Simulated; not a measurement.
## Field gradients of Cs2WS4 from run to run

Cell of run 1: a measured structure from the Crystallography Open Database (COD).

Space group Pnma (No. 62); a = 10.0579, b = 7.2362, c = 12.7740 Å.

| site | Wyckoff | site symmetry | x | y | z |
| --- | --- | --- | --- | --- | --- |
| Cs1 | 4c | .m. | 0.5358 | 0.2500 | 0.1691 |
| Cs5 | 4c | .m. | 0.8417 | 0.2500 | 0.8966 |
| W | 4c | .m. | 0.7519 | 0.2500 | 0.5784 |
| S13 | 4c | .m. | 0.7079 | 0.2500 | 0.4102 |
| S17 | 4c | .m. | 0.9686 | 0.2500 | 0.6060 |
| S21 | 8d | 1 | 0.6631 | 0.0037 | 0.6496 |

One atom of each set is listed.

Relaxed positions (PBE, cell held):

Cs1 (0.5360, 0.2500, 0.1686)
Cs5 (0.8421, 0.2500, 0.8968)
W (0.7522, 0.2500, 0.5781)
S13 (0.7087, 0.2500, 0.4092)
S17 (0.9690, 0.2500, 0.6058)
S21 (0.6631, 0.0027, 0.6493)

All runs are DFT with the program (plane waves and PAW, scalar-relativistic unless spin–orbit coupling is named, Γ-centred meshes, Fermi–Dirac smearing where given) in this cell.

Run 1: PBE, atoms as given; 420 eV, 3×4×3 k-points, smearing 0.02 eV.
Run 2: PBE, atoms relaxed; 420 eV, 3×4×3 k-points, smearing 0.02 eV.
Run 3: r2SCAN, at the relaxed atoms; 500 eV, 3×4×3 k-points, smearing 0.02 eV.

Problem. What does each run give, and what moves the gradients most?

Solution. 

| run | Cs1 V_zz (η) | S13 V_zz (η) | S21 V_zz (η) |
| --- | --- | --- | --- |
| 1 | -3.90 (0.03) | 0.65 (0.58) | 0.28 (0.52) |
| 2 | -4.07 (0.04) | 0.83 (0.42) | 0.38 (0.56) |
| 3 | -4.36 (0.04) | 1.16 (0.35) | 0.72 (0.46) |

V_zz in 10²¹ V/m²; 3 of the 6 sets of like atoms are followed. Against run 1, the gradient tensors on these sites move by at most 0.21 in run 2 (S13), 0.55 in run 3 (S13). Taken one at a time, the functional (r2SCAN with its higher cutoff) moves the tensors on these sites by up to 0.39 (largest principal value of the change, on S21), the positions of the atoms (as given or relaxed) by 0.21 (S13).

Without spin–orbit coupling the gradients at and beside W can be off by some per cent, at some sites by more. In run 3 the atoms aren't at the calculated equilibrium (largest force 0.30 eV/Å). Run 1: The values hang on the deposited positions: relaxing the atoms moves V_zz on S13 from 0.65 to 0.83, on S21 from 0.28 to 0.38.

Timing: 3 timed runs behind this (inputs of 28 atoms) took 97 s to 4.8 min of wall time each, on one thread of Intel Xeon 6975P-C (Granite Rapids). Launch command: `dft run input.yaml --threads 1 --pin off --max-ram 3072MiB --backend cpu --events-out ev --progress --plain --runs-dir out`. The hosts were shared, and the program was a development build.
